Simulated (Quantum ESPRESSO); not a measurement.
# MgGeP2 (I-42d) in Quantum ESPRESSO: convergence with k mesh

Aim: find how far k mesh must go before the results for MgGeP2 settle, at PBE. This setting moves, with any that are tied to it; all else stays.

Program: Quantum ESPRESSO 7.5. These are calculated values, not measurements. Logs are shortened: lines on timing, memory, paths and dates and some standing lists are left out, and cuts for length are marked.

## 1. Starting point

Symmetry: I-42d, No. 122, tetragonal system. Conventional cell: a = 5.759 Å, b = 5.759 Å, c = 10.624 Å, α = 90.00°, β = 90.00°, γ = 90.00°. Ge (site symmetry -4) is surrounded by 4 P at 2.33 Å. Around P (site symmetry 2) lie 2 Ge at 2.33 Å and 2 Mg at 2.54 Å. Mg (site symmetry -4) is surrounded by 4 P at 2.54 Å.

The cell comes from a database or a generator and needn't be the stable form of this composition.

## 2. With k mesh 1 × 1 × 1

The input, pw.in:

```
&CONTROL
  calculation = 'scf'
  prefix = 'pwscf'
  outdir = './tmp'
  pseudo_dir = './pseudo'
  tprnfor = .true.
  tstress = .true.
  disk_io = 'nowf'
/
&SYSTEM
  ibrav = 0
  nat = 8
  ntyp = 3
  ecutwfc = 70
  nbnd = 45
  occupations = 'smearing'
  smearing = 'mv'
  degauss = 0.00999582
/
&ELECTRONS
  conv_thr = 1.6d-09
  electron_maxstep = 120
  mixing_beta = 0.5
/
ATOMIC_SPECIES
Ge    72.6300 Ge_ONCV_PBE-1.2.upf
P     30.9738 P_ONCV_PBE-1.2.upf
Mg    24.3050 Mg_ONCV_PBE-1.2.upf
CELL_PARAMETERS angstrom
  -2.8796417686    2.8796417686    5.3120331278
   2.8796417686   -2.8796417686    5.3120331278
   2.8796417686    2.8796417686   -5.3120331278
ATOMIC_POSITIONS crystal
Ge     0.7500000000    0.2500000000    0.5000000000
Ge     0.0000000000    0.0000000000    0.0000000000
P      0.6554368600    0.1250000000    0.0304368600
P      0.0945631400    0.6250000000    0.9695631400
P      0.3750000000    0.3445631400    0.4695631400
P      0.8750000000    0.9054368600    0.5304368600
Mg     0.2500000000    0.7500000000    0.5000000000
Mg     0.5000000000    0.5000000000    0.0000000000
K_POINTS automatic
1 1 1 0 0 0
```

Potentials or basis: SG15 PBE 1.2.

Launch:

```bash
OMP_NUM_THREADS=1 pw.x -in pw.in > pw.out
```

pw.out:

```text
This program is part of the open-source Quantum ESPRESSO suite
     for quantum simulation of materials; please cite
[... 6 lines left out ...]
     using ibrav=0 with symmetry is DISCOURAGED, use correct ibrav instead

     G-vector sticks info
     --------------------
     sticks:   dense  smooth     PW     G-vecs:    dense   smooth      PW
     Sum        3433    3433    855                93925    93925   11807

     Using Slab Decomposition

     bravais-lattice index     =            0
     lattice parameter (alat)  =      12.6488  a.u.
     unit-cell volume          =    1189.0341 (a.u.)^3
     number of atoms/cell      =            8
     number of atomic types    =            3
     number of electrons       =        68.00
     number of Kohn-Sham states=           45
     kinetic-energy cutoff     =      70.0000  Ry
     charge density cutoff     =     280.0000  Ry
     scf convergence threshold =      1.6E-09
     mixing beta               =       0.5000
     number of iterations used =            8  plain     mixing
     Exchange-correlation= PBE
                           (   1   4   3   4   0   0   0)

     celldm(1)=  12.648801  celldm(2)=   0.000000  celldm(3)=   0.000000
     celldm(4)=   0.000000  celldm(5)=   0.000000  celldm(6)=   0.000000

     crystal axes: (cart. coord. in units of alat)
               a(1) = (  -0.430217   0.430217   0.793616 )
               a(2) = (   0.430217  -0.430217   0.793616 )
               a(3) = (   0.430217   0.430217  -0.793616 )

     reciprocal axes: (cart. coord. in units 2 pi/alat)
               b(1) = ( -0.000000  1.162203  0.630028 )
               b(2) = (  1.162203 -0.000000  0.630028 )
               b(3) = (  1.162203  1.162203  0.000000 )

     PseudoPot. # 1 for Ge read from file:
     Ge_ONCV_PBE-1.2.upf
     Pseudo is Norm-conserving, Zval = 14.0
     Generated using ONCVPSP code by D. R. Hamann
     Using radial grid of  602 points,  6 beta functions with:
                l(1) =   0
                l(2) =   0
                l(3) =   1
                l(4) =   1
                l(5) =   2
                l(6) =   2

     PseudoPot. # 2 for P  read from file:
     P_ONCV_PBE-1.2.upf
     Pseudo is Norm-conserving, Zval =  5.0
     Generated using ONCVPSP code by D. R. Hamann
     Using radial grid of  602 points,  4 beta functions with:
                l(1) =   0
                l(2) =   0
                l(3) =   1
                l(4) =   1

     PseudoPot. # 3 for Mg read from file:
     Mg_ONCV_PBE-1.2.upf
     Pseudo is Norm-conserving, Zval = 10.0
     Generated using ONCVPSP code by D. R. Hamann
     Using radial grid of  602 points,  4 beta functions with:
                l(1) =   0
                l(2) =   0
                l(3) =   1
                l(4) =   1

     atomic species   valence    mass     pseudopotential
     Ge               14.00    72.63000     Ge( 1.00)
     P                 5.00    30.97380     P ( 1.00)
     Mg               10.00    24.30500     Mg( 1.00)

      8 Sym. Ops. (no inversion) found ( 4 have fractional translation)

   Cartesian axes

     site n.     atom                  positions (alat units)
         1        Ge     tau(   1) = (   0.0000000   0.4302174   0.3968079  )
         2        Ge     tau(   2) = (   0.0000000   0.0000000   0.0000000  )
         3        P      tau(   3) = (  -0.2151087   0.2412976   0.5952118  )
         4        P      tau(   4) = (   0.6453261   0.1889198  -0.1984039  )
         5        P      tau(   5) = (   0.1889198   0.2151087   0.1984039  )
         6        P      tau(   6) = (   0.2412976   0.2151087   0.9920197  )
         7        Mg     tau(   7) = (   0.4302174   0.0000000   0.3968079  )
         8        Mg     tau(   8) = (   0.0000000   0.0000000   0.7936158  )

     number of k points=     1  Marzari-Vanderbilt smearing, width (Ry)=  0.0100
                       cart. coord. in units 2pi/alat
        k(    1) = (   0.0000000   0.0000000   0.0000000), wk =   2.0000000

     Dense  grid:    93925 G-vectors     FFT dimensions: (  72,  72,  72)

     Initial potential from superposition of free atoms

     starting charge      67.6719, renormalised to      68.0000
     Starting wfcs are random

     Self-consistent Calculation

     iteration #  1     ecut=    70.00 Ry     beta= 0.50
     Davidson diagonalization with overlap
     ethr =  1.00E-02,  avg # of iterations = 10.0

     Threshold (ethr) on eigenvalues was too large:
     Diagonalizing with lowered threshold

     Davidson diagonalization with overlap
     ethr =  7.24E-04,  avg # of iterations =  2.0

     total energy              =    -553.22119583 Ry
     estimated scf accuracy    <       0.46877565 Ry

     iteration #  2     ecut=    70.00 Ry     beta= 0.50
     Davidson diagonalization with overlap
     ethr =  6.89E-04,  avg # of iterations =  2.0

     total energy              =    -553.30750359 Ry
     estimated scf accuracy    <       0.04063820 Ry

     iteration #  3     ecut=    70.00 Ry     beta= 0.50
     Davidson diagonalization with overlap
     ethr =  5.98E-05,  avg # of iterations =  8.0

     total energy              =    -553.31264674 Ry
     estimated scf accuracy    <       0.00807864 Ry

     iteration #  4     ecut=    70.00 Ry     beta= 0.50
     Davidson diagonalization with overlap
     ethr =  1.19E-05,  avg # of iterations =  5.0

     total energy              =    -553.31339247 Ry
     estimated scf accuracy    <       0.00093346 Ry

     iteration #  5     ecut=    70.00 Ry     beta= 0.50
     Davidson diagonalization with overlap
     ethr =  1.37E-06,  avg # of iterations =  2.0

     total energy              =    -553.31346743 Ry
     estimated scf accuracy    <       0.00002268 Ry

     iteration #  6     ecut=    70.00 Ry     beta= 0.50
     Davidson diagonalization with overlap
     ethr =  3.34E-08,  avg # of iterations =  4.0

     total energy              =    -553.31347555 Ry
     estimated scf accuracy    <       0.00000237 Ry

     iteration #  7     ecut=    70.00 Ry     beta= 0.50
     Davidson diagonalization with overlap
     ethr =  3.49E-09,  avg # of iterations =  2.0

     total energy              =    -553.31347626 Ry
     estimated scf accuracy    <       0.00000016 Ry

     iteration #  8     ecut=    70.00 Ry     beta= 0.50
     Davidson diagonalization with overlap
     ethr =  2.37E-10,  avg # of iterations =  4.0

     total energy              =    -553.31347631 Ry
     estimated scf accuracy    <       0.00000002 Ry

     iteration #  9     ecut=    70.00 Ry     beta= 0.50
     Davidson diagonalization with overlap
     ethr =  2.37E-11,  avg # of iterations =  2.0

     total energy              =    -553.31347631 Ry
     estimated scf accuracy    <          3.4E-09 Ry

     iteration # 10     ecut=    70.00 Ry     beta= 0.50
     Davidson diagonalization with overlap
     ethr =  5.07E-12,  avg # of iterations =  2.0

     End of self-consistent calculation

          k = 0.0000 0.0000 0.0000 ( 11807 PWs)   bands (ev):

   -68.5953 -68.5952 -35.4422 -35.4410 -35.3295 -35.3295 -35.3288 -35.3288
   -18.2454 -18.2454 -18.2366 -18.2366 -18.2319 -18.2268 -18.2108 -18.2081
   -18.1938 -18.1904  -5.9246  -2.8499  -2.8499  -2.7549  -2.5071   1.0556
     2.6066   2.6066   2.9239   3.4355   3.6789   4.7522   4.7522   6.3776
     6.3776   6.5948   8.0205   8.3339   8.7513  10.1849  10.1849  10.3555
    11.4666  11.4666  11.5426  12.4411  13.0916

     the Fermi energy is     7.3628 ev

!    total energy              =    -553.31347631 Ry
     estimated scf accuracy    <          8.8E-11 Ry
     smearing contrib. (-TS)   =       0.00000000 Ry
     internal energy E=F+TS    =    -553.31347631 Ry

     The total energy is F=E-TS. E is the sum of the following terms:
     one-electron contribution =    -319.33294014 Ry
     hartree contribution      =     172.22390024 Ry
     xc contribution           =     -76.27410493 Ry
     ewald contribution        =    -329.93033148 Ry

     convergence has been achieved in  10 iterations

     Forces acting on atoms (cartesian axes, Ry/au):

     atom    1 type  1   force =    -0.00000000    0.00000000   -0.00000000
     atom    2 type  1   force =     0.00000000   -0.00000000    0.00000000
     atom    3 type  2   force =    -0.00000000   -0.01572838    0.00000000
     atom    4 type  2   force =    -0.00000000    0.01572838   -0.00000000
     atom    5 type  2   force =     0.01572838   -0.00000000   -0.00000000
     atom    6 type  2   force =    -0.01572838    0.00000000    0.00000000
     atom    7 type  3   force =     0.00000000   -0.00000000   -0.00000000
     atom    8 type  3   force =    -0.00000000    0.00000000    0.00000000

     Total force =     0.031457     Total SCF correction =     0.000008

     Computing stress (Cartesian axis) and pressure

          total   stress  (Ry/bohr**3)                   (kbar)     P=        4.16
   0.00034076   0.00000000  -0.00000000           50.13        0.00       -0.00
  -0.00000000   0.00034076   0.00000000           -0.00       50.13        0.00
   0.00000000   0.00000000  -0.00059661            0.00        0.00      -87.76

=------------------------------------------------------------------------------=
   JOB DONE.
=------------------------------------------------------------------------------=
```

Wall time 16 s (1 thread of Arm Neoverse V2, shared host); peak memory 0.16 GiB.

Results:

```yaml
Free_energy: -7528.2134 eV
Pressure: 0.4 GPa
Largest_force: 0.404 eV/Å
Band_gap_on_the_k_mesh: 1.43 eV, direct
```

## 3. With k mesh 2 × 2 × 2

Edit pw.in of step 2 so:

```diff
@@ -42,2 +42,2 @@
 K_POINTS automatic
-1 1 1 0 0 0
+2 2 2 0 0 0
```

Potentials or basis: SG15 PBE 1.2.

Launch:

```bash
OMP_NUM_THREADS=1 pw.x -in pw.in > pw.out
```

Wall time 61 s (1 thread of Arm Neoverse V2, shared host); peak memory 0.19 GiB.

What came out:

- Free energy: -7529.4892 eV
- Pressure: 1.7 GPa
- Largest force: 0.152 eV/Å
- Band gap on the k mesh: 1.47 eV, direct

## 4. With k mesh 3 × 3 × 3

Edit pw.in of step 3 so:

```diff
@@ -42,2 +42,2 @@
 K_POINTS automatic
-2 2 2 0 0 0
+3 3 3 0 0 0
```

Launch:

```bash
OMP_NUM_THREADS=1 pw.x -in pw.in > pw.out
```

Wall time 88 s (1 thread of Arm Neoverse V2, shared host); peak memory 0.21 GiB.

Results:

```
Free energy            : -7529.6690 eV
Pressure               : 1.8 GPa
Largest force          : 0.151 eV/Å
Band gap on the k mesh : 1.48 eV, direct
```

## 5. With k mesh 4 × 4 × 4

Edit pw.in of step 4 so:

```diff
@@ -42,2 +42,2 @@
 K_POINTS automatic
-3 3 3 0 0 0
+4 4 4 0 0 0
```

Launch:

```bash
OMP_NUM_THREADS=1 pw.x -in pw.in > pw.out
```

Wall time 3.2 min (1 thread of Arm Neoverse V2, shared host); peak memory 0.26 GiB.

It converged, with:

```yaml
Free_energy: -7529.6837 eV
Pressure: 1.8 GPa
Largest_force: 0.158 eV/Å
Band_gap_on_the_k_mesh: 1.48 eV, direct
```

## 6. With k mesh 5 × 5 × 5

Edit pw.in of step 5 so:

```diff
@@ -42,2 +42,2 @@
 K_POINTS automatic
-4 4 4 0 0 0
+5 5 5 0 0 0
```

Potentials or basis: SG15 PBE 1.2.

Launch:

```bash
OMP_NUM_THREADS=1 pw.x -in pw.in > pw.out
```

Run time: 4.2 min. Hardware: 1 thread of Arm Neoverse V2, shared host; peak memory 0.3 GiB.

Results (log left out):

```yaml
Free_energy: -7529.6859 eV
Pressure: 1.8 GPa
Largest_force: 0.161 eV/Å
Band_gap_on_the_k_mesh: 1.48 eV, direct
```

## 7. With k mesh 6 × 6 × 6

Edit pw.in of step 6 so:

```diff
@@ -42,2 +42,2 @@
 K_POINTS automatic
-5 5 5 0 0 0
+6 6 6 0 0 0
```

Launch:

```bash
OMP_NUM_THREADS=1 pw.x -in pw.in > pw.out
```

It took 7.3 min on 1 thread of Arm Neoverse V2, shared host; peak memory 0.4 GiB.

Results (log left out):

```
Free energy            : -7529.6865 eV
Pressure               : 1.8 GPa
Largest force          : 0.161 eV/Å
Band gap on the k mesh : 1.48 eV, direct
```

## 8. Summary

```
   k mesh  energy less the tightest run, at zero smearing (meV/atom)  pressure (GPa)  largest force (eV/Å)  gap on the mesh (eV)  SCF cycles  CPU time (s)  peak memory (GiB)
1 × 1 × 1                                                     184.14            0.42                 0.404                 1.426          10            16               0.16
2 × 2 × 2                                                      24.66            1.71                 0.152                 1.467          10            61               0.19
3 × 3 × 3                                                       2.18            1.75                 0.151                 1.478          10            88               0.21
4 × 4 × 4                                                       0.34            1.78                 0.158                 1.479          10           190               0.26
5 × 5 × 5                                                       0.07            1.79                 0.161                 1.480          10           250                0.3
6 × 6 × 6                                                       0.00            1.79                 0.161                 1.480          10           440                0.4
```

Against the tightest run, the energy stays within 1 meV/atom from 4 × 4 × 4 on; the pressure stays within 0.1 GPa from 2 × 2 × 2 on; the largest force stays within 0.005 eV/Å from 4 × 4 × 4 on; the gap on the mesh stays within 0.01 eV from 3 × 3 × 3 on. Meshes of other sizes hit other points, so gaps and Fermi surfaces needn't settle smoothly. The tightest run that finished is the yardstick and may itself not be fully converged.

Caveats: this smearing can shift energies of a crystal with a gap.
